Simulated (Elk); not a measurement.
Input of an Elk 11.2.3 (patched build) run:

Contents of elk.in:

```
tasks
  0
  21

xctype
  100 208 12

rgkmax
  8.0

gmaxvr
  14.0

lmaxapw
  9

lmaxo
  8

nrmtscf
  1.5

nempty
  8

epsengy
  1e-05

maxscl
  120

stype
  3

swidth
  0.001837466

mixtype
  1

beta0
  0.15

metagga
  .true.

plot1d
  10 80
  0.0 0.0 0.0
  0.5 0.0 0.5
  0.5 0.25 0.75
  0.375 0.375 0.75
  0.0 0.0 0.0
  0.5 0.5 0.5
  0.625 0.25 0.625
  0.5 0.25 0.75
  0.5 0.5 0.5
  0.375 0.375 0.75

sppath
  './'

avec
  0.00000000000 5.10603998874 5.10603998874
  5.10603998874 0.00000000000 5.10603998874
  5.10603998874 5.10603998874 0.00000000000

atoms
  2
  'Zn.in'
  1
  0.7500000000 0.7500000000 0.7500000000   0.000 0.000 0.000
  'S.in'
  1
  0.0000000000 0.0000000000 0.0000000000   0.000 0.000 0.000

ngridk
  9 9 9
```

File Zn.in:

```
 'Zn'                                       : spsymb
 'zinc'                                     : spname
  -30.0000                                  : spzn
   119233.3130                              : spmass
  0.365148E-06    2.1600    37.9880    500    : rminsp, rmt, rmaxsp, nrmt
  10                                        : nstsp
   1   0   1   2.00000  T                   : nsp, lsp, ksp, occsp, spcore
   2   0   1   2.00000  T
   2   1   1   2.00000  T
   2   1   2   4.00000  T
   3   0   1   2.00000  T
   3   1   1   2.00000  F
   3   1   2   4.00000  F
   3   2   2   4.00000  F
   3   2   3   6.00000  F
   4   0   1   2.00000  F
   1                                        : apword
    0.1500   0  F                           : apwe0, apwdm, apwve
   0                                        : nlx
   5                                        : nlorb
   0   2                                    : lorbl, lorbord
    0.1500   0  F                           : lorbe0, lorbdm, lorbve
    0.1500   1  F
   1   2                                    : lorbl, lorbord
    0.1500   0  F                           : lorbe0, lorbdm, lorbve
    0.1500   1  F
   2   2                                    : lorbl, lorbord
    0.1500   0  F                           : lorbe0, lorbdm, lorbve
    0.1500   1  F
   1   2                                    : lorbl, lorbord
    0.1500   0  F                           : lorbe0, lorbdm, lorbve
   -3.0221   0  T
   2   2                                    : lorbl, lorbord
    0.1500   0  F                           : lorbe0, lorbdm, lorbve
   -0.3778   0  T
```

Contents of S.in:

```
 'S'                                        : spsymb
 'sulphur'                                  : spname
  -16.0000                                  : spzn
   58450.91931                              : spmass
  0.500000E-06    1.9800    35.5775    400    : rminsp, rmt, rmaxsp, nrmt
   7                                        : nstsp
   1   0   1   2.00000  T                   : nsp, lsp, ksp, occsp, spcore
   2   0   1   2.00000  T
   2   1   1   2.00000  T
   2   1   2   4.00000  T
   3   0   1   2.00000  F
   3   1   1   2.00000  F
   3   1   2   2.00000  F
   1                                        : apword
    0.1500   0  F                           : apwe0, apwdm, apwve
   0                                        : nlx
  4    : nlorb
   0   2                                    : lorbl, lorbord
    0.1500   0  F                           : lorbe0, lorbdm, lorbve
    0.1500   1  F
   1   2                                    : lorbl, lorbord
    0.1500   0  F                           : lorbe0, lorbdm, lorbve
    0.1500   1  F
   0   2                                    : lorbl, lorbord
    0.1500   0  F                           : lorbe0, lorbdm, lorbve
   -0.6346   0  T
   2   2
    0.3000   0  F
    0.3000   1  F
```

Potentials or basis: APW+lo.

Launch:

```console
$ OMP_NUM_THREADS=2 elk
```

Question: What does it give for the band gap along the path?

Answer: 3.75 eV, direct.

Question: What does it give for the band gap on the k mesh?

Answer: 3.75 eV, direct.

Levels at the corners of the path, in eV from the valence-band top:
| point | band 8 | band 9 | band 10 | band 11 | band 12 | band 13 | band 14 | band 15 | band 16 | band 17 |
| --- | --- | --- | --- | --- | --- | --- | --- | --- | --- | --- |
| Γ | -5.34 | -5.34 | 0.00 | 0.00 | 0.00 | 3.75 | 7.33 | 7.33 | 7.33 | 11.71 |
| X | -5.27 | -5.14 | -4.01 | -2.01 | -2.01 | 4.43 | 5.13 | 12.20 | 13.23 | 13.23 |
| W | -5.40 | -4.99 | -4.01 | -2.44 | -2.43 | 6.47 | 7.16 | 8.84 | 8.93 | 13.91 |
| K | -5.31 | -5.03 | -4.05 | -2.78 | -1.62 | 5.17 | 6.92 | 10.11 | 10.53 | 12.13 |
| Γ | -5.34 | -5.34 | 0.00 | 0.00 | 0.00 | 3.75 | 7.33 | 7.33 | 7.33 | 11.71 |
| L | -5.32 | -5.16 | -4.76 | -0.77 | -0.77 | 4.66 | 7.70 | 7.70 | 10.11 | 13.37 |
| U | -5.31 | -5.03 | -4.05 | -2.78 | -1.62 | 5.17 | 6.92 | 10.11 | 10.53 | 12.13 |
| W | -5.40 | -4.99 | -4.01 | -2.44 | -2.43 | 6.47 | 7.16 | 8.84 | 8.93 | 13.91 |
| L | -5.32 | -5.16 | -4.76 | -0.77 | -0.77 | 4.66 | 7.70 | 7.70 | 10.11 | 13.37 |
| K | -5.31 | -5.03 | -4.05 | -2.78 | -1.62 | 5.17 | 6.92 | 10.11 | 10.53 | 12.13 |

Caveat: this is a model potential without an energy functional, so only levels have meaning; some core charge leaks from the spheres.

**Experimental background.**

From “Electronic, vibrational, and thermodynamic properties of ZnS (zincblende and rocksalt structure)”, 2009, arxiv:0911.5022, for a bulk crystal of ZnS at 19 K: band gap 3.85 eV (direct).

A measured gap of ZnS is 3.85 eV (direct; 19 K; quoted in “Electronic, vibrational, and thermodynamic properties of ZnS (zincblende and rocksalt structure)”, 2009, arxiv:0911.5022); the calculated 3.75 eV misses it by -0.10 eV. The value is that of TB-mBJ, without temperature or zero-point motion.

The TB-mBJ band structure behind this (2 atoms in its input) took 3 min of wall time on 2 threads of Arm Neoverse V1. The host was shared with other jobs.
